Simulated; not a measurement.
A relaxation computed with an electronic-structure code, from input to last step.

```yaml
crystal:
  lattice:
    - [0.0, 3.2257428562, 3.2257428562]
    - [3.2257428562, 0.0, 3.2257428562]
    - [3.2257428562, 3.2257428562, 0.0]
  atoms:
    - { symbol: Ta, position: [0.25, 0.25, 0.25] }
    - { symbol: Ta, position: [0.75, 0.75, 0.75] }
    - { symbol: Ta, position: [0.5, 0.5, 0.5] }
    - { symbol: Ge, position: [0.0, 0.0, 0.0] }
basis:
  ecutwfc: 420
kpoints:
  mp_grid: { grid: [12, 12, 12] }
hamiltonian:
  xc: pbesol
scf:
  occupations: { method: gaussian, width: 0.1 }
output:
  forces: true
  stress: true
  eigenvalues: true
  write_density: true
  write_potential: true
  elf: true
  volumetric_format: npy
relax:
  adjacent_minimum: "off"
  f_tol: 0.01
  max_steps: 60
  cell: { stress_tol: 0.1 }
```

```bash
dft run input.yaml --threads 1 --pin off --max-ram 2560MiB --backend cpu --events-out ev --progress --plain --runs-dir out
```

Theory: DFT PBEsol, scalar-relativistic, plane waves, PAW.

Of 4 frames 3 are shown, positions in Å and forces in eV/Å; the SCF threshold varies from step to step. Steps run on the plane waves of an earlier cell, with a Pulay correction in the pressure. The basis is chosen afresh for the last frame, the zero of the energies, and at times for earlier ones too; energy and pressure step there, also at an unchanged geometry. The mark taken_back stands on steps that the optimiser undid.

```xyz
4
Lattice="0.0000 3.2257 3.2257 3.2257 0.0000 3.2257 3.2257 3.2257 0.0000" Properties=species:S:1:pos:R:3:forces:R:3 pbc="T T T" step=1 free_energy_over_end_meV_per_atom=0.04 pressure_GPa=0.39
Ta    1.6129    1.6129    1.6129    0.0000    0.0000    0.0000
Ta    4.8386    4.8386    4.8386    0.0000    0.0000    0.0000
Ta    3.2257    3.2257    3.2257    0.0000    0.0000    0.0000
Ge    0.0000    0.0000    0.0000    0.0000    0.0000    0.0000
4
Lattice="0.0000 3.2328 3.2328 3.2328 0.0000 3.2328 3.2328 3.2328 0.0000" Properties=species:S:1:pos:R:3:forces:R:3 pbc="T T T" step=2 free_energy_over_end_meV_per_atom=0.25 pressure_GPa=-0.88 taken_back
Ta    1.6164    1.6164    1.6164    0.0000    0.0000    0.0000
Ta    4.8492    4.8492    4.8492    0.0000    0.0000    0.0000
Ta    3.2328    3.2328    3.2328    0.0000    0.0000    0.0000
Ge    0.0000    0.0000    0.0000    0.0000    0.0000    0.0000
4
Lattice="0.0000 3.2279 3.2279 3.2279 0.0000 3.2279 3.2279 3.2279 0.0000" Properties=species:S:1:pos:R:3:forces:R:3 pbc="T T T" step=4 free_energy_over_end_meV_per_atom=0.00 pressure_GPa=0.00
Ta    1.6139    1.6139    1.6139    0.0000    0.0000    0.0000
Ta    4.8418    4.8418    4.8418    0.0000    0.0000    0.0000
Ta    3.2279    3.2279    3.2279    0.0000    0.0000    0.0000
Ge    0.0000    0.0000    0.0000    0.0000    0.0000    0.0000
```

Time: 41 s on 1 thread of Arm Neoverse V1 (shared host), peak memory 0.43 GiB.

Spin–orbit coupling is left out, which can shift energies with elements as heavy as these.